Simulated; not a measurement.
**Could Te$_{2}$Pd exist in this structure?**

Plane-wave DFT with scalar-relativistic PAW potentials. The crystal relaxes under PBE to P-3m1 with a = 4.103 Å, c = 5.206 Å, 25.30 Å³/atom. No spin polarisation.

Space group P-3m1 (No. 164). a = 4.103 Å, b = 4.103 Å, c = 5.206 Å, α = 90.00°, β = 90.00°, γ = 120.00°
```csv
atom,site,symmetry,x,y,z
Te,2d,3m.,0.3333,0.6667,0.2627
Pd,1a,-3m.,0.0000,0.0000,0.0000
```

Problem. Test it against the elements, against displacements at the zone centre and against strain.

Solution.
- Energy over the elements: -0.327 eV/atom (PBE, standard states in the same functional, gases uncorrected)
- Optical modes at Γ: all 6 real, 80 to 183 cm⁻¹ (PBEsol, no gap at this level, so no LO-TO term)
- Least eigenvalue of the elastic tensor: 21 GPa (PBEsol, smearing 0.15 eV on a cell relaxed with it; where the run has no gap this value hangs on mesh and smearing)

It passes all three tests. So it is a local minimum against everything tried and bound against the elements. Modes at other wave vectors, other structures and decomposition into other compounds weren't tested here. The modes and the tensor belong to cells relaxed at their own level (23.91 Å³/atom for the tensor), not to the cell shown; modes and shear constants soften as a cell grows, so the larger cell shown may fail a test that the smaller one passes.

Spin-orbit coupling is left out, which matters for the bands of heavy elements.

Cost: 3 runs of about 19 core-minutes in all, on AMD EPYC 9R45 (Zen 5), Arm Neoverse V2 (shared hosts).